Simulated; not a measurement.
Runs of the program on CoSi2. It takes space group Fm-3m (No. 225, cubic). Conventional cell: a = 5.356 Å, b = 5.356 Å, c = 5.356 Å, α = 90.00°, β = 90.00°, γ = 90.00°. Co (site symmetry m-3m) is surrounded by 8 Si at 2.32 Å. Si (site symmetry -43m) is surrounded by 4 Co at 2.32 Å.

```tsv
spin	fixed moment (μB)	pressure (GPa)	moment (μB)
collinear, ferromagnetic start	1.0	4.8	1.00
collinear, ferromagnetic start	3.0	(b)	3.00
collinear, program default start	0.0	(a)	0.00
collinear, ferromagnetic start	2.5	20.0	2.50
collinear, ferromagnetic start	2.0	14.5	2.00
collinear, ferromagnetic start	0.5	1.2	0.50
collinear, ferromagnetic start	1.5	10.0	1.50
collinear, ferromagnetic start	4.0	36.0	4.00
```

Alike in all rows: task single point; level PBE; potentials or basis built-in PAW; cell as given; k mesh 7 × 7 × 7; cutoff (eV) 420; smearing fermi-dirac 0.05 eV.

**Question.** Fill in the values left out.

**Answer.** (a) 0.4; (b) 25.4.

Caveats: the total moment is fixed, so each spin has its own Fermi level; the thresholds are loose for stress; the pressure on the cell as given is tens of GPa (some runs).

Cost: 8 timed runs behind this (PBE single point; inputs of 3 atoms) took 1.1 to 1.9 s of wall time each (median 1.4 s), on 2 threads of Intel Xeon Platinum 8375C (Ice Lake). The hosts were shared, so the times are rough. The program was a development build.
